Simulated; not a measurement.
**How the functional moves the response of SrTiO₃ (Pm-3m) (r²SCAN, LDA and PBEsol)**

```
Sr Ti O
1.0
     3.90685    0.00000    0.00000
     0.00000    3.90685    0.00000
     0.00000    0.00000    3.90685
Sr Ti O
1 1 3
Direct
  0.50000 0.50000 0.50000
  0.00000 0.00000 0.00000
  0.50000 0.00000 0.00000
  0.00000 0.50000 0.00000
  0.00000 0.00000 0.50000
```

This cell (11.93 Å³ an atom) was relaxed by PAW under r²SCAN, and each functional gets its own cell relaxed so. Quantity: elastic moduli (Hill averages, relaxed ions; θ_D from sound speeds over directions).

Runs: (1) r²SCAN, all-electron LAPW, scalar-relativistic; k mesh 6×6×6, strains of ±0.005, fixed occupations, basis error target 0.5 meV/atom. (2) LDA, all-electron LAPW, scalar-relativistic; k mesh 6×6×6, strains of ±0.005, fixed occupations, basis error target 1 meV/atom. (3) PBEsol, all-electron LAPW, scalar-relativistic; k mesh 6×6×6, strains of ±0.008, fixed occupations, basis error target 0.5 meV/atom.

Under r²SCAN: B = 189 GPa, G = 122 GPa, C11 = 352 GPa, C44 = 122 GPa, ν = 0.234, θ_D = 706 K.

Task: Which way does LDA move the volume, and by how much?

Result: a = 3.854 Å, 11.45 Å³ an atom: 4.0 % smaller.

Task: What does LDA give for these quantities?

Result: 

```
quantity   r²SCAN      LDA     change
       B  189 GPa  202 GPa       +7 %
       G  122 GPa  126 GPa       +3 %
     C11  352 GPa  385 GPa      +10 %
     C44  122 GPa  119 GPa       -3 %
       ν    0.234    0.242       +4 %
     θ_D    706 K    713 K  under 1 %
```

Task: Which way does PBEsol move the volume, and by how much?

Result: a = 3.891 Å, 11.78 Å³ an atom: 1.2 % smaller.

Task: What does PBEsol give for these quantities?

Result: 

| quantity | r²SCAN | PBEsol | change |
| --- | --- | --- | --- |
| B | 189 GPa | 186 GPa | -2 % |
| G | 122 GPa | 118 GPa | -4 % |
| C11 | 352 GPa | 350 GPa | under 1 % |
| C44 | 122 GPa | 114 GPa | -7 % |
| ν | 0.234 | 0.238 | +2 % |
| θ_D | 706 K | 692 K | -2 % |

Caveats: cubic perovskites of this kind tilt or polarise below some temperature, which these cells can't show.

Wall time of the runs with 5 atoms in the input: PBEsol elastic-constant run, 1.7 min on 2 threads of Intel Xeon Platinum 8488C (Sapphire Rapids); LDA elastic-constant run, 1.8 min on 2 threads of Intel Xeon Platinum 8375C (Ice Lake); r2SCAN elastic-constant run, 3.8 min on 2 threads of Arm Neoverse V1. Launch command: `dft run input.yaml --threads 2 --pin off --max-ram 6144MiB --backend cpu --events-out ev --progress --plain --runs-dir out`. Each time covers all that its run computed. The hosts were shared, and the program was a development build.
